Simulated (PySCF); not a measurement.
# Spiropentane (C5H8): geometry, NMR shifts, spin-spin couplings, electronic excitations and core binding energies

Wanted: the NMR shifts, spin-spin couplings, electronic excitations and core binding energies of Spiropentane (C5H8) (`C1CC12CC2`), by calculation.

The runs use PySCF 2.14.0, with density-fitted response routines of our own; the level of theory stands in each step. All values are computed, except where a source is named. Atoms count from 0, in the outputs and in this text.

## Step 1: The molecule as given

13 atoms, charge 0, multiplicity 1; geometry from: MMFF94s.

Bonds of the start (Å): C0–C1 1.53, C1–C2 1.46, C2–C3 1.46, C3–C4 1.53, C2–C0 1.46, C4–C2 1.46, C0–H5 1.08, C0–H6 1.08, C1–H7 1.08, C1–H8 1.08, C3–H9 1.08, C3–H10 1.08, C4–H11 1.08, C4–H12 1.08.

## Step 2: Relaxing the molecule at PBE0-D3(BJ)/def2-SVP

What the job is given:

```
{"job": {"xc": "PBE0", "basis": "def2-SVP", "d3": "d3bj", "grid": 1, "kind": "geom"}, "charge": 0, "multiplicity": 1}
C      0.934059    -0.808906     0.772443
C      1.416880     0.216119    -0.263069
C     -0.000000     0.000000     0.000001
C     -1.156960     0.837346     0.289417
C     -1.193979    -0.244558    -0.798790
H      1.033924    -1.858209     0.524662
H      1.077968    -0.571374     1.818995
H      1.832650    -0.162535    -1.188358
H      1.876680     1.124302     0.105972
H     -1.711826     0.652246     1.200606
H     -1.137546     1.871428    -0.031049
H     -1.773062    -1.137522    -0.599588
H     -1.198788     0.081663    -1.831244
```

**Question.** This job is followed by: GIAO PBE0/pcSseg-1 NMR shielding, non-relativistic, gas phase; B3LYP/pcJ-1 indirect spin-spin coupling, non-relativistic, gas phase; TDDFT B3LYP/def2-SVPD, vertical, gas phase, core orbitals frozen in the response; GIAO B97-2/pcSseg-2 NMR shielding, non-relativistic, gas phase; delta-SCF UKS SCAN, pcX-2 on the ionised atom, pcseg-1 elsewhere, spin-free X2C. What will the session give for the following? point group; rotational constants (main isotopes); 13C shifts against TMS (PBE0/pcSseg-1, means over atoms taken as alike); 1H shifts against TMS (PBE0/pcSseg-1, means over atoms taken as alike); largest coupling of the table (B3LYP/pcJ-1); lowest singlet (B3LYP/def2-SVPD); brightest single state of those computed; lowest triplet; vertical ionisation energy (ΔSCF); C1s binding energies, SCAN/pcX-2; range of the shift of C2.

**Answer**, as computed:

| quantity | value |
| --- | --- |
| point group | D2d |
| rotational constants (main isotopes) | 10.64, 4.19, 4.19 GHz |
| 13C shifts against TMS (PBE0/pcSseg-1, means over atoms taken as alike) | 9.7, 8.4 ppm |
| 1H shifts against TMS (PBE0/pcSseg-1, means over atoms taken as alike) | 0.78 ppm |
| largest coupling of the table (B3LYP/pcJ-1) | 1J(C,H) C0–H5, 168.2 Hz |
| lowest singlet (B3LYP/def2-SVPD) | 7.46 eV (166 nm), f = 0.011 |
| brightest single state of those computed | state 4, 7.92 eV, f = 0.039 |
| lowest triplet | 7.34 eV |
| vertical ionisation energy (ΔSCF) | 9.89 eV |
| C1s binding energies, SCAN/pcX-2 | C2 290.54, C0 290.49 eV |
| range of the shift of C2 | 8.4 to 9.6 ppm |

**Reading.** Over 3 steps the energy fell by 0.057 eV; of the close pairs, C1–C2 changed most, 1.457 to 1.477 Å. At PBE0/pcSseg-1: Shielding is most anisotropic at C2 (span 88 ppm, paramagnetic term -77 ppm). Of the pairs tabulated at B3LYP/pcJ-1, C0–H5 (mean over like pairs) couples most strongly (168.2 Hz; Fermi contact 166.6 Hz). Couplings across rotatable bonds belong to this one conformer; where others are populated, the observed values are averages. The lowest singlet, at 7.46 eV, is HOMO→LUMO 0.98 and is weak; of the 10 states computed, the strongest absorption comes from states 4 to 5 together at 7.92 eV. The lowest triplet lies 0.13 eV below the lowest singlet (triplets in Tamm-Dancoff, singlets in full TDDFT). The orbital energy would give 7.62 eV for ionisation, ΔSCF gives 9.89 eV. The polarisability is 6 % above the measured 8.05 Å³. The C1s levels computed lie within 0.05 eV of one another, too close to rank. In ppm, C2 moves most: its shift spreads over 1.2 ppm, from 8.4 (PBE0/pcSseg-1) to 9.6 (B97-2/pcSseg-2).

**Sources of the measured values.**

NIST CCCBDB Release 22 (SRD 101), experimental polarizabilities reports, for the gas: polarisability 8.049 Å³.

Cost: 6 timed runs behind this (inputs of 13 atoms) took 7.2 to 57 s of wall time each (median 15 s), on one thread (processor not recorded). For example: PBE0/pcSseg-1 NMR shielding, 7.2 s; PBE0-D3(BJ)/def2-SVP geometry optimisation, 13 s; B3LYP/pcJ-1 indirect spin-spin coupling, 18 s; B97-2/pcSseg-2 NMR shielding, 27 s; TDDFT B3LYP/def2-SVPD, 57 s. Each time covers all that its run computed.
